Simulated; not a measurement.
**Structures of TeRh: which is lowest?**

Plane-wave DFT with scalar-relativistic PAW potentials, cutoff 420 eV, Γ-centred meshes chosen by cell and gap, Gaussian smearing with energies taken to zero width. Every cell was relaxed (cell and atoms) in a run of its own, within the symmetry of its start. Functional: PBE.

Relaxed structures (starts from databases or built by putting these elements on another compound's sites):
A. P6_3/mmc, 4 atoms in the computed cell, a = 4.062 Å, c = 5.698 Å; sites (symmetry × multiplicity) Te -6m2 × 2, Rh -3m. × 2; start: database
B. F-43m, 4 atoms in the computed cell, a = 5.919 Å; sites (symmetry × multiplicity) Rh -43m × 4, Te -43m × 4; start: built
C. Fm-3m, 6 atoms in the computed cell, a = 5.475 Å; sites (symmetry × multiplicity) Rh m-3m × 4, Te m-3m × 4; start: built
D. Pm-3m, 2 atoms in the computed cell, a = 3.353 Å; sites (symmetry × multiplicity) Te m-3m × 1, Rh m-3m × 1; start: built

Rank them by energy. Could pressure change the order?

| structure | group | E − E(lowest) (meV/atom) | V (Å³/atom) | gap on mesh (eV) |
| --- | --- | --- | --- | --- |
| A | P6_3/mmc | 0.0 | 20.35 | 0.00 |
| B | F-43m | 237 | 25.92 | 0.00 |
| C | Fm-3m | 242 | 20.52 | 0.00 |
| D | Pm-3m | 323 | 18.85 | 0.00 |

A is lowest, 237 meV/atom under B. D is denser by 1.51 Å³/atom, so pressure favours it: ΔE/ΔV, with ΔE in eV and 1 eV/Å³ = 160.2 GPa, gives about 34 GPa for equal enthalpy if both cells were rigid; at such pressures compression changes ΔV much, so this is a scale only. Other structures may lie lower than all of these, and vibrations aren't counted.

Spin-orbit coupling is left out, which matters for the bands of heavy elements.

Run times: 4 timed runs behind this (PBE cell relaxation; inputs of 2 to 6 atoms) took 24 s to 1.7 min of wall time each, on one thread of various AMD EPYC, Arm Neoverse and Intel Xeon processors. Launch command: `dft run input.yaml --threads 1 --pin off --max-ram 2560MiB --backend cpu --events-out ev --progress --plain --runs-dir out`. The hosts were shared, and the program was a development build.
